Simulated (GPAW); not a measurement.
# Ge (Fd-3m) in GPAW: a series of runs

The runs below take Ge through equation of state, phonons, elastic constants, single point, with r2SCAN, optB88-vdW, PBEsol+D4, PBEsol.

Everything below comes from runs of GPAW 26.7.0. Logs are shortened: lines on timing, memory, paths and dates and some standing lists are left out, and cuts for length are marked. The log counts tension as positive stress, the text compression.

### 1 The crystal as given

The structure is cubic, space group Fd-3m (No. 227). The conventional cell has a = 5.658 Å, b = 5.658 Å, c = 5.658 Å, α = 90.00°, β = 90.00°, γ = 90.00°. Ge (site symmetry -43m) has 4 Ge at 2.45 Å as nearest neighbours.

### 2 Equation of state, r2SCAN

Contents of run.py:

```python
from ase import Atoms
from ase.eos import EquationOfState
from ase.io import Trajectory
from ase.units import GPa
from gpaw import GPAW, PW

atoms = Atoms(['Ge', 'Ge'],
              cell=[[0.0, 2.82891, 2.82891],
                    [2.82891, 0.0, 2.82891],
                    [2.82891, 2.82891, 0.0]],
              scaled_positions=[[0.75, 0.75, 0.75],
                                [0.5, 0.5, 0.5]],
              pbc=True)

traj = Trajectory('eos.traj', 'w')
volumes, energies = [], []
for x in [0.94, 0.96, 0.98, 1.0, 1.02, 1.04, 1.06]:
    a = atoms.copy()
    a.set_cell(atoms.cell * x**(1 / 3), scale_atoms=True)
    calc = GPAW(mode=PW(600),
                xc='MGGA_X_R2SCAN+MGGA_C_R2SCAN',
                kpts={'size': (8, 8, 8), 'gamma': True},
                occupations={'name': 'fermi-dirac', 'width': 0.05},
                nbands=11,
                convergence={'density': 1e-05, 'energy': 1e-05},
                maxiter=150,
                txt=f'eos-{x:.2f}.txt')
    a.calc = calc
    energies.append(a.get_potential_energy(force_consistent=True))
    volumes.append(a.get_volume())
    p = -a.get_stress()[:3].mean() / GPa
    calc.write(f'eos-{x:.2f}.gpw')
    traj.write(a)
    print(f'{x:.2f} {volumes[-1]:10.4f} A^3 {energies[-1]:14.6f} eV {p:9.3f} GPa', flush=True)

v0, e0, B = EquationOfState(volumes, energies, eos='birchmurnaghan').fit()
print(f'V0 = {v0:.4f} A^3, E0 = {e0:.6f} eV, B0 = {B / GPa:.2f} GPa')
```

Potentials or basis: GPAW PAW data sets (gpaw-data 1.2.1), pw.

Started as:

```bash
OMP_NUM_THREADS=1 python run.py
```

Output:

```text
__  _  _
 | _ |_)|_||  |
 |__||  | ||/\| - 26.7.0

Input parameters:
  mode=PW(ecut=600.0),
  convergence={'density': 1e-05, 'energy': 1e-05},
  kpts=MonkhorstPack(size=(8, 8, 8), gamma=True),
  maxiter=150,
  nbands=11,
  occupations=Occupations(name='fermi-dirac', width=0.05),
  xc=XC(name='MGGA_X_R2SCAN+MGGA_C_R2SCAN')

Diagonalizing LCAO Hamiltonian
Converting LCAO to pw mode

           Ge

       Ge

Atoms  # Å, Bohr magnetons
|   | symbol |        x |        y |        z |    initial magnetic moments |
|---|--------|----------|----------|----------|-----------------------------|
| 0 |     Ge | 4.186015 | 4.186015 | 4.186015 | ( 0.0000,  0.0000,  0.0000) |
| 1 |     Ge | 2.790677 | 2.790677 | 2.790677 | ( 0.0000,  0.0000,  0.0000) |

Unit cell  # Å
| periodic |        x |        y |        z |  lengths |    angles |
|----------|----------|----------|----------|----------|-----------|
|      yes | 0.000000 | 2.790677 | 2.790677 | 3.946613 | 60.000000 |
|      yes | 2.790677 | 0.000000 | 2.790677 | 3.946613 | 60.000000 |
|      yes | 2.790677 | 2.790677 | 0.000000 | 3.946613 | 60.000000 |

Number of symmetries: 24
Symmetry operations  # r_c * U_cc + t_c -> r_c
|    | kind |            matrix            |
|----|------|------------------------------|
|  0 |  E   |  1, 0, 0,  0, 1, 0,  0, 0, 1 |
|  1 |  σ   |  1, 0, 0,  0, 0, 1,  0, 1, 0 |
|  2 |  σ   |  1, 0,-1,  0, 1,-1,  0, 0,-1 |
|  3 |  C3  |  1, 0,-1,  0, 0,-1,  0, 1,-1 |
|  4 |  C3  |  1,-1, 0,  0,-1, 1,  0,-1, 0 |
|  5 |  σ   |  1,-1, 0,  0,-1, 0,  0,-1, 1 |
|  6 |  σ   |  0, 1, 0,  1, 0, 0,  0, 0, 1 |
|  7 |  C3  |  0, 1, 0,  0, 0, 1,  1, 0, 0 |
|  8 |  C2  |  0, 1,-1,  1, 0,-1,  0, 0,-1 |
|  9 |  S4  |  0, 1,-1,  0, 0,-1,  1, 0,-1 |
| 10 |  C3  |  0, 0, 1,  1, 0, 0,  0, 1, 0 |
| 11 |  σ   |  0, 0, 1,  0, 1, 0,  1, 0, 0 |
| 12 |  S4  |  0, 0,-1,  1, 0,-1,  0, 1,-1 |
| 13 |  C3  |  0, 0,-1,  0, 1,-1,  1, 0,-1 |
| 14 |  S4  |  0,-1, 1,  1,-1, 0,  0,-1, 0 |
| 15 |  C2  |  0,-1, 1,  0,-1, 0,  1,-1, 0 |
| 16 |  C3  |  0,-1, 0,  1,-1, 0,  0,-1, 1 |
| 17 |  S4  |  0,-1, 0,  0,-1, 1,  1,-1, 0 |
| 18 |  S4  | -1, 1, 0, -1, 0, 1, -1, 0, 0 |
| 19 |  C3  | -1, 1, 0, -1, 0, 0, -1, 0, 1 |
| 20 |  C3  | -1, 0, 1, -1, 1, 0, -1, 0, 0 |
| 21 |  S4  | -1, 0, 1, -1, 0, 0, -1, 1, 0 |
| 22 |  σ   | -1, 0, 0, -1, 1, 0, -1, 0, 1 |
| 23 |  C2  | -1, 0, 0, -1, 0, 1, -1, 1, 0 |

BZ-sampling:
  Number of BZ points: 512
  Number of IBZ points: 29

  Monkhorst-Pack size: [8, 8, 8]
  Monkhorst-Pack shift: [0.0625, 0.0625, 0.0625]

K-points  # in reciprocal-cell coordinates
|     |                                coordinates |     weight |
|-----|--------------------------------------------|------------|
|   0 | (  0.00000000,   0.00000000,   0.00000000) | 0.00195312 |
|   1 | (  0.12500000,   0.12500000,   0.00000000) | 0.01171875 |
|   2 | (  0.12500000,   0.12500000,   0.12500000) | 0.01562500 |
|   3 | (  0.25000000,   0.12500000,   0.12500000) | 0.02343750 |
|   4 | (  0.25000000,   0.25000000,   0.00000000) | 0.01171875 |
|   5 | (  0.25000000,   0.25000000,   0.12500000) | 0.04687500 |
|   6 | (  0.25000000,   0.25000000,   0.25000000) | 0.01562500 |
|   7 | (  0.37500000,   0.25000000,  -0.37500000) | 0.04687500 |
|   8 | (  0.37500000,   0.25000000,   0.12500000) | 0.04687500 |
|   9 | (  0.37500000,   0.25000000,   0.25000000) | 0.04687500 |
| ... |                                            |            |
|  28 | (  0.50000000,   0.50000000,   0.50000000) | 0.00781250 |

Plane wave coefficients: 1475
Cutoff: 600.0 eV

Spin-components: 1 (collinear spins)
Bands:           11
Projectors:      10
Spin-degeneracy: 2
Datatype:        complex128

Parallelization:
  kpt:    1
  domain: 1
  band:   1

Density:
  Valence electrons: 8.0
  Components: 1
  Grid points: [24 24 24]
  Charge: 0.0  # |e|

Potential:
  Grid points: [24 24 24]

species:
  Ge:
    name:    Germanium
    Z:       32.0
    valence: 4
    core:    28
    charge:  0.0  # [|e|]
    compensation charges:
      type: gauss
      rc: 0.32  # [Å]
      lmax: 2
    cutoffs:
      filter: 1.77  # [Å]
      core: 3.42  # [Å]
    projectors
    | kind |    occ | energy [eV] | rcut [Å] |
    |------|--------|-------------|----------|
    |   4s |  2.000 |     -11.726 |    1.005 |
    |   4p |  2.000 |      -3.896 |    1.005 |
    |    s |        |      15.485 |    1.005 |
    |    p |        |      23.315 |    1.005 |
    |    d |        |       0.000 |    1.005 |

    Using partial waves for Ge as LCAO basis

Reference energy: -114195.275705  # eV

eigensolver:
  PPCG
  Converge bands: occupied
  niter=2

density mixing:
  MSR1-Mixer
  Pratt-step length: 0.05
  Maximum mixing coefficient: 0.75
  Old densities: 10
  SVD Regularization: 0.005
  Good broyden scale: 1.0
  Trust region scale: 1.0
  Backstep threshold: 4.0
  History deletion threshold: 6.0
  Fourier metric: weight=20.0, sigma=0.015

occupation numbers:
  Fermi-Dirac:
    width: 0.0500  # eV

poisson solver:
  ecut: 4800.0  # eV

xc functional:
  name: MGGA_X_R2SCAN+MGGA_C_R2SCAN with 2 nearest neighbor stencil

convergence criteria:
- Maximum integral of absolute [dens]ity change: 1e-05 electrons / valence electron
- Maximum [total energy] change in last 3 cyles: 1e-05 eV / valence electron
- Maximum integral of absolute [eigenst]ate change: 4e-08 eV^2 / valence electron
maximum number of iterations: 150

SCF iterations
|iter     | |      energy | eigst |  dens |
|---------|-|-------------|-------|-------|
|iter:   1| |  -25.761740 | -0.40 |       |
|iter:   2| |  -24.903648 | -2.10 | -0.91 |
|iter:   3| |  -24.919949 | -1.65 | -0.91 |
|iter:   4| |  -24.944191 | -3.16 | -1.21 |
|iter:   5| |  -24.944339 | -4.34 | -2.35 |
|iter:   6| |  -24.944408 | -4.85 | -2.89 |
|iter:   7| |  -24.944409c| -6.73 | -3.81 |
|iter:   8| |  -24.944409c| -7.99c| -4.44 |
|iter:   9| |  -24.944409c| -8.59c| -5.32c|

Converged in 9 steps
Energy contributions relative to reference atoms: (reference = -114195.275705)

Energy contributions:
  Kinetic:          28.369351
  Coulomb:         -24.635456
  Zero:             -0.058740
  External:          0.000000
  Xc:              -28.619552
  Entropy:          -0.000025
  Spinorbit:         0.000000
  ----------------------------
  Free energy:     -24.944421
  Extrapolated:    -24.944409

dipole moment: (3.720775, 3.720775, 3.720775)  # |e|*Ang

Fermi level: 6.510
Eigenvalues  # (at kpt = [0.000, 0.000, 0.000])
| band index |      eig [eV] | occ [0-2] |
|------------|---------------|-----------|
|          0 |        -7.397 |     2.000 |
|          1 |         6.216 |     1.994 |
|          2 |         6.216 |     1.994 |
|          3 |         6.216 |     1.994 |
|          4 |         7.091 |     0.000 |
|          5 |         8.967 |     0.000 |
|          6 |         8.967 |     0.000 |
|          7 |         8.967 |     0.000 |
|          8 |        13.443 |     0.000 |
|          9 |        16.138 |     0.000 |
|         10 |        16.138 |     0.000 |

Gap: 0.614 eV
Transition (v -> c):
  (s=0, k=0, n=3, [0.00, 0.00, 0.00]) -> (s=0, k=28, n=4, [0.50, 0.50, 0.50])
Direct/indirect transitions are different
Direct gap: 0.874 eV
Transition at: (s=0, k=0, n=3, [0.00, 0.00, 0.00])

Stress tensor  # eV/Ang^3
|         x |         y |         z |
|-----------|-----------|-----------|
| -0.026028 | -0.000000 |  0.000000 |
| -0.000000 | -0.026028 | -0.000000 |
|  0.000000 | -0.000000 | -0.026028 |

# Writing to eos-0.96.gpw (mode='')
```

Run time: 4.5 min. Hardware: 1 thread of Arm Neoverse V1, shared host; peak memory 0.42 GiB.

What came out:

* Equilibrium volume: 22.88 Å³/atom (rough: see the caveat)
* Bulk modulus: 71 GPa (rough)

Energy against volume, from the lowest point:
```tsv
volume (Å³/atom)	energy (meV/atom)
21.281	28.50
21.733	13.78
22.186	4.50
22.639	0.09
23.092	0.00
23.545	3.67
23.997	10.60
```

Caveat: the PAW data sets were made with another functional, which shifts forces and pressure a little.

(Part 1 of 2 ends here.)
